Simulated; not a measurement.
An input for a plane-wave PAW code:

```yaml
crystal:
  lattice:
    - [1.490400441, 0.8604830958, 4.877396896]
    - [-1.490400441, 0.8604830958, 4.877396896]
    - [0.0, -1.7209661916, 4.877396896]
  atoms:
    - { symbol: Li, position: [0.0, 0.0, 0.0] }
    - { symbol: V, position: [0.5, 0.5, 0.5], spin: 1.73 }
    - { symbol: O, position: [0.2430444631, 0.2430444631, 0.2430444631] }
    - { symbol: O, position: [0.7569555369, 0.7569555369, 0.7569555369] }
basis:
  ecutwfc: 420
  ecutrho_ratio: 4
kpoints:
  mp_grid: { grid: [10, 10, 10] }
hamiltonian:
  xc: pbe
  hubbard:
    sites:
      - { species: V, l: d, u_eff: 3.25, starting_ns: start.occupation_matrices }
    ns_hold: { iters: 6 }
scf:
  occupations: { method: gaussian, width: 0.05 }
  lower_state_search: "off"
output:
  forces: true
  stress: true
  eigenvalues: true
  populations: true
magnetization:
  spin_polarized: true
relax:
  f_tol: 0.01
  max_steps: 40
  cell: { stress_tol: 0.1, fix: [volume] }
```

Launched as:
```sh
dft run input.yaml --threads 4 --pin off --max-ram 7168MiB --backend cpu --events-out ev --progress --plain --runs-dir out
```

The file start.occupation_matrices holds the open shells' occupation matrices from the run at the neighbouring geometry.

The chain of runs began from a cell as deposited in COD, expanded in volume.

Predict the main results.

Energy lowered by 0.0 meV/atom, pressure 0.0 GPa, gap on the mesh 1.93 eV, site spin moments V 1.57 μB (PBE+U, scalar-relativistic).

What the program printed, in part:

```
Li: projections on atomic orbitals take those of the free atom 1s2 2s1, of charge +0.00 (hamiltonian.pseudopotentials.projection_atoms); the dataset's partial waves leave at most 8.9e-11 of an orbital's norm unspanned inside its sphere
V: projections on atomic orbitals take those of the free atom [Ne] 3s2 3p6 3d3 4s2, of charge +0.00 (hamiltonian.pseudopotentials.projection_atoms); the dataset's partial waves leave at most 5.8e-7 of an orbital's norm unspanned inside its sphere
O: projections on atomic orbitals take those of the free atom [He] 2s2 2p4, of charge +0.00 (hamiltonian.pseudopotentials.projection_atoms); the dataset's partial waves leave at most 1.9e-8 of an orbital's norm unspanned inside its sphere
hamiltonian.hubbard.sites[].starting_ns: atoms 1 take their starting occupation matrices from start.occupation_matrices, whose run converged
Pseudopotentials: kind: paw
Pseudopotential: Li, paw, valence charge 3, recommended cutoff 420 eV (normal), Li.paw
Pseudopotential: V, paw, valence charge 13, recommended cutoff 420 eV (normal), V.paw
Pseudopotential: O, paw, valence charge 6, recommended cutoff 420 eV (normal), O.paw
Crystal: 4 atoms, lattice volume = 37.531 Å³
Basis set: ecut = 420 eV, 707 PW (Γ), FFT grids on a1−a3, a2−a3, a3, exchange–correlation on 40×40×72 points (8 copies of the dense FFT grid, shifted against one another)
Bands: 19, of which v1, the nominal top of the filled ones, is band 14 counted from 1 (13 counted from 0)
Symmetry: 12 space group operations
Space group: R-3m (ITA 166), of the structure as read, at distance tolerance 3.3e-5 Å
Magnetic group: BNS 166.97 (UNI 1327), of the structure as read, at distance tolerance 3.3e-5 Å
k-points: 116 of 1000
Initial density: superposition of atomic densities (chi_scale 0.1, normalization cell, long waves kept (reshape's long-wave potential 0.07 eV rms))
Starting moments: Σ|m| = 1.73 μB on 1 of 4 sites
Initial wavefunctions: pseudopotential atomic-orbital guess
Functional: x = pbe(κ = 0.804, μ = 0.21951), c = pbe(β = 0.06672)
```

SCF trace (energy estimate counted from the last row; the run made several SCF loops, for ionic steps, more bands or searches for a lower state, numbered loop.iteration):
```tsv
iteration	ΔE (eV)	density residual (eV)	M (μB)
1.1	-0.108	4.10e0	2.000
1.2	0.062	1.23e0	2.000
1.3	0.153	1.39e-1	2.000
1.4	0.064	3.05e-2	2.000
1.5	0.026	6.37e-3	2.000
1.6	0.013	9.89e-4	2.000
1.7	0.007	4.60e-5	2.000
1.8	3.5e-03	6.91e-6	2.000
1.9	1.8e-03	8.82e-7	2.000
1.10	9.4e-04	9.88e-7	2.000
1.11	7.1e-05	2.35e-5	2.000
1.12	7.5e-05	2.54e-6	2.000
1.13	7.4e-05	2.76e-7	2.000
…	…	…	…
4.4	0.000	1.30e-11	2.000
4.5	0.000	1.81e-12	2.000
4.6	0.000	1.53e-13	2.000
4.7	0.000	1.28e-14	2.000
```

```
SCF converged after 7 iterations
Magnetization: 2.0000 μB (15.0000 up, 13.0000 down)
Absolute magnetization: 2.0596 μB (∫|ρ↑−ρ↓|, with the PAW one-centre terms)
Per-site moments (μB) at R_I (Å): [(-0.00186, 0.89551), (1.57254, 0.84595), (0.00537, 0.84595), (0.00537, 0.84595)]
Free energy (F): -4253.769263 eV
E sigma→0 (E₀):  -4253.769263 eV
Fermi energy:    10.401884 eV
--- Per-component energies (eV) ---
  E_band       = -296.084259
  E_kinetic    = 707.818220
  E_local      = -2090.647650  (includes V_loc(G=0)·N_el)
  E_nonlocal   = 17.828370
  E_hartree    = 859.989005
  E_xc         = -289.337763
  E_vxc        = -368.211798  (∫ρ·V_xc dr)
  E_hubbard    = 1.779202  (on-site DFT+U / exact-exchange correction)
  E_vhub       = -1.817896  (the Hubbard potential's part of the band-sum identity)
  E_paw        = -1450.033410  (= ΣΔE_a)
  E_vpaw       = -281.036620  (= ΣTr[D̂ρ^β])
  E_aug_tail   = 0.005108  (compensation charges beyond the density's cutoff)
  E_ewald      = -2011.170347
  E_smearing   =  0.000000  (= −TS)
  E_U(N_0), held occupations = 1.77921 eV
--- Specified on-site occupations, and those of the state reported ---
  electrons in the specified blocks: 3.3104 specified, 3.3085 found
  site 1 (l=d) ↑: largest change of an orbital's occupation 0.0007; electrons 2.6386 specified, 2.6380 found; spectral distance 0.0008
  site 1 (l=d) ↓: largest change of an orbital's occupation 0.0003; electrons 0.6718 specified, 0.6705 found; spectral distance 0.0006
--- Forces (eV/Å), atoms counted from 1 ---
  atom   1  Li     0.00000000     0.00000000     0.00000000
  atom   2  V      0.00000000     0.00000000     0.00000000
  atom   3  O      0.00000000     0.00000000     0.00034368
  atom   4  O      0.00000000     0.00000000    -0.00034368
--- Stress (GPa, compression-positive) ---
       -0.008462       0.000000       0.000000
        0.000000      -0.008462       0.000000
        0.000000       0.000000       0.002527
  P = ⅓ Tr σ = -0.0048 GPa (-0.048 kbar)
--- Band table (eV; the first three rows and the last of 232) ---
  k-point 0 ↑: bands = ["-55.4589", "-35.0322", "-29.5033", "-29.0671", "-29.0671", "-9.2690", "-7.9739", "3.6893", "5.4086", "5.4086", "7.7083", "7.7770", "7.7770", "7.8796", "7.8796", "11.6327", "13.6618", "13.6618", "14.3271"]
  k-point 1 ↑: bands = ["-55.4560", "-35.0305", "-29.4976", "-29.0952", "-29.0732", "-9.1701", "-7.9764", "3.8263", "5.1533", "5.4930", "6.9348", "7.1628", "7.7698", "8.3108", "8.4499", "11.6555", "13.4032", "13.6340", "14.7689"]
  k-point 2 ↑: bands = ["-55.4484", "-35.0259", "-29.4829", "-29.1683", "-29.0890", "-8.9043", "-7.9826", "4.1386", "4.7141", "5.6656", "5.8259", "6.6315", "7.6326", "8.5432", "8.9043", "11.6924", "13.1560", "13.5852", "15.8443"]
  k-point 115 ↓: bands = ["-53.5718", "-35.0369", "-28.0505", "-26.9923", "-26.9923", "-9.0392", "-8.1687", "5.0112", "5.9349", "5.9349", "6.1501", "7.7275", "7.7275", "12.6869", "13.2605", "13.2605", "14.6296", "14.6296", "16.0264"]
--- Relaxed structure (3 steps of the walk, 3 accepted, 1 SCFs on fresh bases) ---
  F+E_penalty+E_count = -4253.76926289 eV   max|allowed force component| = 3.437e-4 eV/Å   (the final SCF, on the basis selected at the relaxed cell)
  cell:  # Å, volume = 37.5305 Å³
    - [1.49005, 0.86028, 4.87966]
    - [-1.49005, 0.86028, 4.87966]
    - [0.00000, -1.72057, 4.87966]
  atoms:
    - { symbol: Li, position: [0.00000, 0.00000, 0.00000] }
    - { symbol: V, position: [0.5, 0.5, 0.5] }
    - { symbol: O, position: [0.24290, 0.24290, 0.24290] }
    - { symbol: O, position: [0.75710, 0.75710, 0.75710] }
--- Löwdin populations: 4 sites ---
  site symbol       q [e]    m [muB]
     0     Li      2.2813     0.0034
     1      V     11.6998     1.9863
     2      O      6.9304     0.0006
     3      O      6.9304     0.0006
```

Cost: 21 s on 4 threads of Intel(R) Xeon(R) Platinum 8488C (Sapphire Rapids), with other jobs on the host, peak memory 0.57 GiB.

Absolute energies hang on the potentials; compare differences alone.

With a Hubbard U or exact exchange the result depends on the state in which the open shell ends, and a lower one can't be excluded. Site moments are of spin, integrated over atomic spheres. No antiparallel order was tried.
